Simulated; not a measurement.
Input and command of a calculation (plane waves; scalar-relativistic PAW potentials unless the input names others):

```yaml
crystal:
  lattice:
    - [5.6059105095, 0.0, 0.0]
    - [0.0, -5.6059105095, 0.0]
    - [0.0, 0.0, -5.6059105095]
  atoms:
    - { symbol: Be, position: [0.0, 0.0, 0.0] }
    - { symbol: Be, position: [0.5, 0.5, 0.0] }
    - { symbol: Be, position: [0.5, 0.0, 0.5] }
    - { symbol: Be, position: [0.0, 0.5, 0.5] }
    - { symbol: Te, position: [0.75, 0.75, 0.75] }
    - { symbol: Te, position: [0.25, 0.25, 0.75] }
    - { symbol: Te, position: [0.25, 0.75, 0.25] }
    - { symbol: Te, position: [0.75, 0.25, 0.25] }
basis:
  ecutwfc: 30
kpoints:
  mp_grid: { grid: [6, 6, 6] }
hamiltonian:
  xc: pbesol
scf:
  occupations: { method: gaussian, width: 0.02 }
  max_iter: 80
output:
  forces: true
  eigenvalues: true
  stress: true
relax:
  adjacent_minimum: "off"
  f_tol: 0.015
  max_steps: 60
  cell: { stress_tol: 0.15 }
```

```bash
dft run input.yaml --threads 1 --pin off --max-ram 2560MiB --backend cpu --events-out ev --progress --plain --runs-dir out
```

Abridged log:
```
The last accepted step is kept in <dir> (removed where the run ends without a failure and the disk answers)
Pseudopotentials: kind: paw
Pseudopotential: Be, paw, valence charge 2, recommended cutoff 420 eV (normal)
Pseudopotential: Te, paw, valence charge 16, recommended cutoff 420 eV (normal)
Functional definition: PBEsol
Crystal: 8 atoms, lattice volume = 176.173 Å³
Basis set: ecut = 30 eV, 81 PW (Γ), exchange–correlation on 24×24×24 points (8 copies of the dense FFT grid, shifted against one another)
Bands: 44, of which v1, the nominal top of the filled ones, is band 36 counted from 1 (35 counted from 0)
Symmetry: 96 space group operations
Space group: F-43m (ITA 216), of the structure as read, at distance tolerance 5.6e-5 Å
k-points: 20 of 216 (time reversal used)
Initial density: superposition of atomic densities (neutral atoms: chi_scale 0, normalization atom), corrected by the library's trained network
Initial wavefunctions: pseudopotential atomic-orbital guess
Functional: x = pbesol(κ = 0.804, μ = 0.12345679), c = pbesol(β = 0.046)
SCF iter   1: F=—  HF=-26164.709109 eV  |F-HF|=—  |Δ(HF+E_count)|=         —  Δρ=1.20e0  dr2=3.03e3  ethr=1.77e-3  ⟨swp⟩=1.0  Hψ=1310  notcnv=0
SCF iter   2: F=—  HF=-23817.886688 eV  |F-HF|=—  |Δ(HF+E_count)|=    2.35e3  Δρ=1.64e-1  dr2=1.07e2  ethr=1.77e-3  ⟨swp⟩=4.5  Hψ=4512  notcnv=0  defer=67
SCF iter   3: F=—  HF=-23743.489978 eV  |F-HF|=—  |Δ(HF+E_count)|=    7.44e1  Δρ=3.35e-2  dr2=4.68e0  ethr=1.77e-3  ⟨swp⟩=2.8  Hψ=2069  notcnv=0  defer=60
SCF iter   4: F=—  HF=-23741.157355 eV  |F-HF|=—  |Δ(HF+E_count)|=    2.33e0  Δρ=5.72e-3  dr2=1.29e-1  ethr=1.77e-3  ⟨swp⟩=2.0  Hψ=1470  notcnv=0  defer=62
SCF iter   5: F=—  HF=-23741.095565 eV  |F-HF|=—  |Δ(HF+E_count)|=   6.18e-2  Δρ=3.36e-4  dr2=3.89e-4  ethr=1.79e-4  ⟨swp⟩=2.4  Hψ=1395  notcnv=0  defer=63
SCF iter   6: F=—  HF=-23741.095226 eV  |F-HF|=—  |Δ(HF+E_count)|=   3.39e-4  Δρ=2.15e-5  dr2=1.56e-6  ethr=5.40e-7  ⟨swp⟩=2.0  Hψ=1172  notcnv=0  defer=63
SCF iter   7: F=—  HF=-23741.606797 eV  |F-HF|=—  |Δ(HF+E_count)|=   5.12e-1  Δρ=1.74e-4  dr2=1.06e-4  ethr=1.39e-10  ⟨swp⟩=11.7  Hψ=4604  notcnv=0
SCF iter   8: F=—  HF=-23741.606785 eV  |F-HF|=—  |Δ(HF+E_count)|=   1.28e-5  Δρ=1.52e-4  dr2=8.09e-5  ethr=2.17e-9  ⟨swp⟩=2.0  Hψ=1140  notcnv=0
   ...
SCF iter   7: F=-24194.560834 eV  HF=-24194.560834 eV  |F-HF|=6.54e-8  |Δ(HF+E_count)|=   1.27e-6  Δρ=1.72e-5  dr2=2.86e-7  ethr=1.11e-9  ⟨swp⟩=5.5  Hψ=2546  notcnv=0
SCF 3 converged in 7 iterations: F = -24194.560834 eV  dr2 = 2.86e-7
relax step   3: F+E_penalty+E_count = -24194.56083370 eV  Δ(F+E_penalty+E_count) = -2.333e2 eV  max|allowed force component| = 2.228e-16 eV/Å  Δτ_max = 0.0000 Å  P = -1838.671 GPa  Ω = 129.503 Å³  (7 SCF iters, dr2 threshold 8.00e-7 eV, accepted)
Crystal: 8 atoms, lattice volume = 109.630 Å³
Basis set: ecut = 30 eV, 33 PW (Γ), exchange–correlation on 24×24×24 points (8 copies of the dense FFT grid, shifted against one another)
SCF iter   1: F=—  HF=-24452.502854 eV  |F-HF|=—  |Δ(HF+E_count)|=         —  Δρ=9.57e-2  dr2=1.11e1  ethr=3.10e-3  ⟨swp⟩=1.0  Hψ=1310  notcnv=0
SCF iter   2: F=—  HF=-24448.080113 eV  |F-HF|=—  |Δ(HF+E_count)|=    4.42e0  Δρ=6.20e-2  dr2=4.94e0  ethr=3.10e-3  ⟨swp⟩=1.0  Hψ=1040  notcnv=0
SCF iter   3: F=—  HF=-24444.282190 eV  |F-HF|=—  |Δ(HF+E_count)|=    3.80e0  Δρ=5.67e-3  dr2=3.52e-2  ethr=3.10e-3  ⟨swp⟩=2.2  Hψ=1297  notcnv=0  defer=2
SCF iter   4: F=—  HF=-24444.263586 eV  |F-HF|=—  |Δ(HF+E_count)|=   1.86e-2  Δρ=1.36e-3  dr2=1.75e-3  ethr=4.89e-5  ⟨swp⟩=2.0  Hψ=1230  notcnv=0  defer=54
SCF iter   5: F=—  HF=-24444.262933 eV  |F-HF|=—  |Δ(HF+E_count)|=   6.53e-4  Δρ=2.95e-4  dr2=1.07e-4  ethr=2.43e-6  ⟨swp⟩=1.9  Hψ=976  notcnv=0  defer=54
SCF iter   6: F=—  HF=-24444.054829 eV  |F-HF|=—  |Δ(HF+E_count)|=   2.08e-1  Δρ=8.51e-5  dr2=9.28e-6  ethr=1.49e-7  ⟨swp⟩=2.5  Hψ=1485  notcnv=0  defer=58
SCF iter   7: F=-24444.054829 eV  HF=-24444.054829 eV  |F-HF|=4.92e-8  |Δ(HF+E_count)|=   5.37e-8  Δρ=1.97e-5  dr2=2.97e-7  ethr=1.11e-9  ⟨swp⟩=8.0  Hψ=3662  notcnv=0
Step failed. What follows is not a result of the run: it is the report of the last solve that finished, which converged after 7 SCF iterations.
Free energy (F): -24194.560834 eV
Harris-Foulkes:  -24194.560834 eV  (|F-HF|=6.54e-8)
Internal energy: -24194.560358 eV  (E = F + TS)
E sigma→0 (E₀):  -24194.560596 eV
Entropy (-TS):   -0.000476 eV (-0.060 meV/atom)
Fermi energy:    23.216586 eV
--- Forces (eV/Å), atoms counted from 1 ---
  atom   1  Be     0.00000000     0.00000000     0.00000000
  atom   2  Be     0.00000000     0.00000000     0.00000000
  atom   3  Be     0.00000000     0.00000000     0.00000000
  atom   4  Be     0.00000000     0.00000000     0.00000000
  atom   5  Te     0.00000000     0.00000000     0.00000000
  atom   6  Te     0.00000000     0.00000000     0.00000000
  atom   7  Te     0.00000000     0.00000000     0.00000000
  atom   8  Te     0.00000000     0.00000000     0.00000000
--- Stress (GPa, compression-positive) ---
    -1838.670594       0.000000       0.000000
        0.000000   -1838.670594       0.000000
        0.000000       0.000000   -1838.670594
  P = ⅓ Tr σ = -1838.6706 GPa (-18386.706 kbar)
End of that report.
this run last wrote the structure of step 3 to <dir>
Error: refused after 7 iterations: one_centre_occupation = 2.27e0 (threshold 2.00e0); read on the Te atom at site 7 (counted from 0), in its partial waves of l = 0. The loop had accepted its state. The figure is how many electrons the atom's PAW partial-wave expansion lays in one spin orbital inside its sphere. Of a state that the partial waves describe, at an atom whose sphere does not reach far into another's, it is at most what a level can hold: about one, and more with the corrected tetrahedra; the threshold leaves room over one. Most likely the run has filled a ghost state, a level that t ...
```

**Question.** Find the fault.

**Answer.** The fault is a cutoff far too low (basis.ecutwfc: 420 → 30, the first being the value of the sound run). Setting it back cures it. The log, from which this was withheld above, says: «Warning: basis.ecutwfc = 30 eV is below the records' recommended 420 eV, and the density's cutoff is lower with it unless basis.ecutrho_ratio is high enough to keep the records' density cutoff: compare with a run at a higher cutoff» The SCF loop closed, but the program refused the state that it reached. A reference run from the same start on usual settings converged, and the end of its own relaxation has pressure -0.04 GPa, largest force 0.000 eV/Å, gap on the mesh 1.84 eV.

The run took 3.8 s on 1 thread of Intel(R) Xeon(R) 6975P-C (Granite Rapids) (shared host), peak memory 0.32 GiB.